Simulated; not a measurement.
A (001) slab of WSe$_{2}$ (P-6m2 (No. 187)), 4 planes, outer planes W (top) and W (bottom), with 4 atoms (W2Se2) in a surface cell of A = 9.262 Å², as cut from the bulk:

```
CELL_PARAMETERS angstrom
3.27025 0.00000 0.00000
-1.63513 2.83212 0.00000
0.00000 0.00000 31.66122
ATOMIC_POSITIONS crystal
W 0.00000 0.00000 0.23688
Se 0.33333 0.66667 0.28972
Se 0.33333 0.66667 0.71028
W 0.00000 0.00000 0.76312
```

The calculation used DFT PBEsol, scalar-relativistic, plane waves, PAW. Cutoff 420 eV; k points 9×9×1 on the computed 4-atom cell (Γ-centred); Gaussian smearing, width 0.05 eV; no spin polarisation. The cell repeats along c with a dipole correction in the vacuum.

The relaxed slab holds 1 formula units of WSe$_{2}$ and 1 further W. Against those formula units in the bulk and the further W in its standard state it lies 5.423 eV higher. The formation energy of WSe$_{2}$ from the standard states is -1.743 eV a formula unit (uncorrected, no zero-point or thermal terms).

**Question.** Over what range can the chemical potential of W vary, and what is the surface energy at both ends?

**Answer.** In contact with the bulk, μ(W) + 2μ(Se) is fixed. With Δμ counted from the standard states, Δμ(W) ≤ 0 keeps elemental W from forming, and Δμ(Se) ≤ 0 requires Δμ(W) ≥ ΔH = -1.743 eV. Other compounds of W and Se can narrow this range. Then γ, the mean of both faces, = [5.423 eV − 1.00·Δμ(W)]/(2A). At the W-rich end (Δμ = 0): 5.423/(2 × 9.262) × 16.02 = 4.69 J/m². At the W-poor end: (5.423 + 1.743)/(2 × 9.262) × 16.02 = 6.20 J/m².

**Question.** How does its energy depend on growth conditions?

**Answer.** It carries an excess of W, so its energy falls by 0.86 J/m² for each eV that μ(W) rises: W-rich conditions lower it; whether it appears depends on the other terminations.

Each cell of WSe2 holds layers, and where no dispersion correction was added their binding is poorly described.

The reference crystal is a form of WSe2, which isn't its usual structure.

Run times: 5 of the runs behind this took 3.8 to 46 s of wall time each (median 15 s), on 1 to 4 threads of Arm Neoverse V2 or Intel Xeon Platinum 8259CL (Skylake/Cascade Lake), where recorded. Among them: PBEsol single point (4 atoms), 15 s on one thread; PBEsol cell relaxation (3 atoms), 20 s on 4 threads; PBEsol relaxation (4 atoms), 46 s on one thread. Launch command of the longest: `dft run input.yaml --threads 1 --pin off --max-ram 2560MiB --backend cpu --events-out ev --progress --plain --runs-dir out`. Each time covers all that its run computed. Some hosts were shared with other jobs. The program was a development build.
